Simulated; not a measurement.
# AlNi (Cmmm): settings compared, part 2 of 2

Earlier steps stand in the parts before.

**3. Band structure, LDA, collinear spin, ferromagnetic start**

Input file input.yaml:

```yaml
crystal:
  lattice:
    - [1.938694, -1.95319015, 0.0]
    - [1.938694, 1.95319015, 0.0]
    - [0.0, 0.0, 3.0994300413]
  atoms:
    - { symbol: Ni, position: [0.5, 0.5, 0.5], spin: 1.0 }
    - { symbol: Al, position: [0.0, 0.0, 0.0] }
kpoints:
  mp_grid: { grid: [10, 10, 9] }
  band_path:
    path:
      - [0.0, 0.0, 0.0]
      - [0.4963028801, 0.4963028801, 0.0]
      - [0.0, 0.5, 0.0]
      - [0.0, 0.5, 0.5]
      - [0.4963028801, 0.4963028801, 0.5]
      - [0.0, 0.0, 0.5]
      - [0.0, 0.0, 0.0]
      - [-0.5, 0.5, 0.0]
    npoints: 8
scf:
  occupations: { method: fermi_dirac, width: 0.05 }
hamiltonian:
  xc: lda
  pseudopotentials: { kind: all_electron, lapw: { basis_error: 0.001 } }
magnetization:
  spin_polarized: true
output:
  forces: true
  stress: true
  eigenvalues: true
```

Potentials or basis: all-electron LAPW, scalar-relativistic.

Started as:

```
dft run input.yaml --threads 2 --pin off --max-ram 6144MiB --backend cpu --events-out ev --progress --plain --runs-dir out
```

The program printed:

```text
Warning: RAYON_NUM_THREADS=2 ignored (pool sized by the plan → 2); use --threads N
LAPW: plane waves up to 8.251 Å⁻¹, error target 1.0e-3 eV per atom; small_component_spin mean_spin; Al in spheres of 1.139 Å, 11 of its electrons in bands, Dirac shells []; Ni in spheres of 1.343 Å, 18 of its electrons in bands, Dirac shells [] (how accurate: hamiltonian.pseudopotentials.lapw.basis_error, Limitations)
Engine: dft, x86_64-unknown-linux-gnu
Pseudopotentials: kind: all_electron
Pseudopotential: Ni, LAPW, valence charge 18, lapw/all_electron/scalar/gaussian/Ni, Koelling and Harmon's equation, gaussian nucleus
Pseudopotential: Al, LAPW, valence charge 11, lapw/all_electron/scalar/gaussian/Al, Koelling and Harmon's equation, gaussian nucleus
Functional definition: SPW92
  exchange = slater_x
[... 52 lines left out ...]
  Basis errors (estimates in eV, not in F): energy 2.9e-4 per atom: plane waves 2.5e-4 (1.3e-4 summed), levels above the bands 4.1e-51, relativity 2.8e-9, radial functions 4.4e-5, core shells 2.7e-11; eigenvalues (radial functions only) 1.9e-6; not estimated: angular momenta, meshes, grids; target (lapw.basis_error) 1.0e-3; muffin-tin radii Al 1.139 Å, Ni 1.343 Å
--- Forces (eV/Å), atoms counted from 1 ---
  atom   1  Ni    -0.00000000    -0.00000000     0.00000000
  atom   2  Al    -0.00000000     0.00000000     0.00000000
  max |Σ_I F_I| component: 1.23e-30 eV/Å
--- Stress (GPa, compression-positive) ---
       -1.915329      -0.000000      -0.000000
       -0.000000      -3.503611       0.000000
       -0.000000       0.000000      -9.767911
  P = ⅓ Tr σ = -5.0623 GPa (-50.623 kbar)
--- Band table (eV; the first three rows and the last of 310) ---
  k-point 0 ↑: bands = ["-87.1799", "-86.6767", "-48.8732", "-48.8713", "-48.8711", "-48.0324", "-47.9946", "-47.9914", "4.0825", "11.9171", "12.0461", "13.6771", "13.6965", "13.9982", "18.2468", "22.3177", "22.3629", "22.5945", "24.0822"]
  k-point 1 ↑: bands = ["-87.1798", "-86.6768", "-48.8733", "-48.8710", "-48.8708", "-48.0340", "-47.9948", "-47.9915", "4.2791", "11.8212", "12.0806", "13.6206", "13.6408", "14.0032", "17.0294", "22.5655", "22.6090", "24.0554", "24.0684"]
  k-point 2 ↑: bands = ["-87.1794", "-86.6769", "-48.8736", "-48.8704", "-48.8701", "-48.0381", "-47.9952", "-47.9919", "4.8622", "11.3623", "12.1700", "13.4839", "13.5059", "14.0158", "15.3277", "23.2758", "23.3152", "23.9827", "26.4850"]
  k-point 154 ↓: bands = ["-87.1729", "-86.6736", "-48.8874", "-48.8867", "-48.8704", "-48.0383", "-48.0320", "-48.0292", "11.1352", "11.1957", "11.2252", "14.0687", "14.5086", "17.1533", "17.2548", "17.2658", "19.1071", "19.7919", "19.8882"]
```

Wall time 11 s (2 threads of AMD EPYC 9R45 (Zen 5), shared host); peak memory 0.69 GiB.

Results:

- Free energy: -47900.9455 eV
- Pressure: -5.1 GPa
- Band gap along the path: none (metal or under the smearing width)
- Net moment: 0.00 μB per cell
- Absolute moment: 0.00 μB per cell

Levels at the corners of the path, in eV from the Fermi level:
Spin up:
```csv
point,band 12,band 13,band 14,band 15,band 16,band 17,band 18,band 19
Γ,-1.66,-1.64,-1.34,2.91,6.98,7.02,7.25,8.74
X,-2.45,-2.40,-2.28,-0.84,2.22,3.30,10.65,13.48
S,-2.77,-2.07,-1.53,-0.35,7.76,7.99,9.34,11.59
R,-2.83,-1.99,-1.91,-1.22,1.28,2.21,13.43,15.56
A,-1.18,-0.83,1.88,2.09,2.21,3.80,4.11,4.21
Z,-2.11,-2.08,-1.30,-1.24,8.47,11.14,11.18,11.43
Γ,-1.66,-1.64,-1.34,2.91,6.98,7.02,7.25,8.74
Y,-2.45,-2.40,-2.28,-0.84,2.21,3.30,10.65,13.48
```
Spin down:
```tsv
point	band 11	band 12	band 13	band 14	band 15	band 16	band 17	band 18	band 19
Γ	-3.29	-1.66	-1.64	-1.34	2.91	6.98	7.02	7.25	8.74
X	-2.45	-2.45	-2.40	-2.28	-0.84	2.22	3.30	10.65	13.48
S	-2.81	-2.77	-2.07	-1.53	-0.35	7.76	7.99	9.34	11.59
R	-3.40	-2.83	-1.99	-1.91	-1.22	1.28	2.21	13.43	15.56
A	-4.14	-1.18	-0.83	1.88	2.09	2.21	3.80	4.11	4.21
Z	-2.99	-2.11	-2.08	-1.30	-1.24	8.47	11.14	11.18	11.43
Γ	-3.29	-1.66	-1.64	-1.34	2.91	6.98	7.02	7.25	8.74
Y	-2.45	-2.45	-2.40	-2.28	-0.84	2.21	3.30	10.65	13.48
```

Caveat: the starting moments weren't kept.

**4. Band structure, r2SCAN, collinear spin, ferromagnetic start**

Edit input.yaml of step 3 so:

```diff
@@ -24,3 +24,3 @@
 hamiltonian:
-  xc: lda
+  xc: r2scan
   pseudopotentials: { kind: all_electron, lapw: { basis_error: 0.001 } }
```

Started as:

```
dft run input.yaml --threads 2 --pin off --max-ram 6144MiB --backend cpu --events-out ev --progress --plain --runs-dir out
```

Wall time 19 s (2 threads of AMD EPYC 9R45 (Zen 5), shared host); peak memory 0.79 GiB.

Results (log left out):

```
Free energy             : -48001.5407 eV
Pressure                : 0.8 GPa
Band gap along the path : none (metal or under the smearing width)
Net moment              : 0.00 μB per cell
Absolute moment         : 0.00 μB per cell
```

Stress tensor (GPa, compression positive):
```
 4.20  0.00  0.00
 0.00  2.46  0.00
 0.00  0.00 -4.20
```

Levels at the corners of the path, in eV from the Fermi level:
Spin up:
```tsv
point	band 11	band 12	band 13	band 14	band 15	band 16	band 17	band 18	band 19
Γ	-3.37	-1.70	-1.68	-1.44	3.11	7.43	7.50	7.54	9.02
X	-2.66	-2.53	-2.53	-2.52	-0.82	2.33	3.56	11.63	14.27
S	-2.89	-2.85	-2.18	-1.56	-0.33	8.19	8.29	9.96	12.27
R	-3.67	-3.14	-2.10	-1.96	-1.25	1.41	2.42	14.67	16.37
A	-4.33	-1.22	-0.81	1.85	2.10	2.22	4.25	4.34	4.68
Z	-3.03	-2.15	-2.13	-1.39	-1.28	8.80	11.81	11.85	12.28
Γ	-3.37	-1.70	-1.68	-1.44	3.11	7.43	7.50	7.54	9.02
Y	-2.66	-2.53	-2.53	-2.52	-0.82	2.33	3.56	11.63	14.26
```
Spin down:
```csv
point,band 11,band 12,band 13,band 14,band 15,band 16,band 17,band 18,band 19
Γ,-3.37,-1.70,-1.68,-1.44,3.11,7.43,7.50,7.54,9.02
X,-2.66,-2.53,-2.53,-2.52,-0.82,2.33,3.56,11.63,14.27
S,-2.89,-2.85,-2.18,-1.56,-0.33,8.19,8.29,9.96,12.27
R,-3.67,-3.14,-2.10,-1.96,-1.25,1.41,2.42,14.67,16.37
A,-4.33,-1.22,-0.81,1.85,2.10,2.22,4.25,4.34,4.68
Z,-3.03,-2.15,-2.13,-1.39,-1.28,8.80,11.81,11.85,12.28
Γ,-3.37,-1.70,-1.68,-1.44,3.11,7.43,7.50,7.54,9.02
Y,-2.66,-2.53,-2.53,-2.52,-0.82,2.33,3.56,11.63,14.26
```

Caveat: the starting moments weren't kept.

**5. Single point, PBEsol, collinear spin, ferromagnetic start, 11.73 Å³/atom (strain_shear_xy = -0.04)**

Input file input.yaml:

```yaml
crystal:
  lattice:
    - [1.977757803, -1.99196403, 0.0]
    - [1.899630197, 1.91441627, 0.0]
    - [0.0, 0.0, 3.0994300413]
  atoms:
    - { symbol: Ni, position: [0.5, 0.5, 0.5], spin: 1.0 }
    - { symbol: Al, position: [0.0, 0.0, 0.0] }
kpoints:
  mp_grid: { grid: [10, 10, 9] }
scf:
  occupations: { method: fermi_dirac, width: 0.05 }
hamiltonian:
  xc: pbesol
  pseudopotentials: { kind: all_electron, lapw: { basis_error: 0.001 } }
magnetization:
  spin_polarized: true
output:
  forces: true
  stress: true
  eigenvalues: true
```

Started as:

```
dft run input.yaml --threads 2 --pin off --max-ram 6144MiB --backend cpu --events-out ev --progress --plain --runs-dir out
```

Run time: 40 s. Hardware: 2 threads of AMD EPYC 7R43 (Zen 3), shared host; peak memory 0.93 GiB.

Results (log left out):

* Free energy: -47943.9989 eV
* Pressure: 0.6 GPa
* Band gap on the k mesh: none (metal or under the smearing width)
* Net moment: 0.00 μB per cell
* Absolute moment: 0.00 μB per cell

Caveat: the starting moments weren't kept.

**6. Single point, PBEsol, collinear spin, ferromagnetic start, 11.74 Å³/atom (strain_shear_xy = -0.02)**

Edit input.yaml of step 5 so:

```diff
@@ -2,4 +2,4 @@
   lattice:
-    - [1.977757803, -1.99196403, 0.0]
-    - [1.899630197, 1.91441627, 0.0]
+    - [1.9582259015, -1.97257709, 0.0]
+    - [1.9191620985, 1.93380321, 0.0]
     - [0.0, 0.0, 3.0994300413]
```

Potentials or basis: all-electron LAPW, scalar-relativistic.

Started as:

```
dft run input.yaml --threads 2 --pin off --max-ram 6144MiB --backend cpu --events-out ev --progress --plain --runs-dir out
```

It took 35 s on 2 threads of AMD EPYC 7R43 (Zen 3), shared host; peak memory 0.93 GiB.

The run converged. Its results:

```
Free energy            : -47944.0048 eV
Pressure               : 0.5 GPa
Band gap on the k mesh : none (metal or under the smearing width)
Net moment             : 0.00 μB per cell
Absolute moment        : 0.00 μB per cell
```

Caveat: the starting moments weren't kept.

**7. Overview**

| level | pressure (GPa) | moment (μB) |
| --- | --- | --- |
| PBEsol | 0.4 | 0.00 |
| LDA | -5.1 | 0.00 |
| r2SCAN | 0.8 | 0.00 |

Alike in all rows: task band structure; potentials or basis all-electron LAPW, scalar-relativistic; spin collinear, ferromagnetic start; cell as given; k mesh 10 × 10 × 9; cutoff (eV) 259; smearing fermi-dirac 0.05 eV; basis error allowed 0.001 eV/atom.

The pressure there spans -5.1 GPa (LDA) to 0.8 GPa (r2SCAN); a positive pressure means that this level wants a larger cell, a negative one a smaller.

Caveats: the starting moments weren't kept.

Compare energies only between runs with the same functional and basis.
